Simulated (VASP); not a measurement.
Crystal: ScAg.

```xyz
2
Lattice="3.4120 0.0000 0.0000 0.0000 3.4120 0.0000 0.0000 0.0000 3.4120" Properties=species:S:1:pos:R:3 pbc="T T T"
Ag    0.0000    0.0000    0.0000
Sc    1.7060    1.7060    1.7060
```

Program: VASP 6.6.1. Alike in all runs: no spin polarisation; cell as given; cutoff (eV) 520.

Task: Order these runs on this cell by their pressure, lowest first.
A. level TPSS+D3; potentials or basis VASP PAW PBE potentials, release 64 (Ag, Sc_sv); k mesh 8 × 8 × 8; smearing methfessel-paxton 0.1 eV; mesh quality not flagged
B. level RPBE; potentials or basis VASP PAW PBE potentials, release 54 (Ag, Sc_sv); k mesh 8 × 8 × 8; smearing gaussian 0.1 eV; mesh quality not flagged
C. level HSEsol+D4; potentials or basis VASP PAW PBE potentials, release 64 (Ag, Sc_sv); k mesh 4 × 4 × 4; smearing fermi-dirac 0.02 eV; grid for exact exchange (PRECFOCK) Fast; mesh quality coarse

Result: C (-4.1 GPa), A (-2.3 GPa), B (4.8 GPa).

Caveats: some runs use coarse meshes; the PAW data sets were made with another functional, which shifts forces and pressure a little; pairwise dispersion overbinds metals, which lowers pressure and volume (some runs).

Runs at the PBE level aren't shown here.

Run times: 3 timed runs behind this (inputs of 2 atoms) took 29 s to 21 min of wall time each, on one MPI rank of Intel Xeon Platinum 8488C (Sapphire Rapids). Of these: RPBE single point, 29 s; HSEsol+D4 band structure, 21 min. Launch command of the longest: `mpirun -np 1 vasp_std > vasp.out`. This isn't a like-for-like benchmark. The hosts were shared with other jobs, which can slow a run.
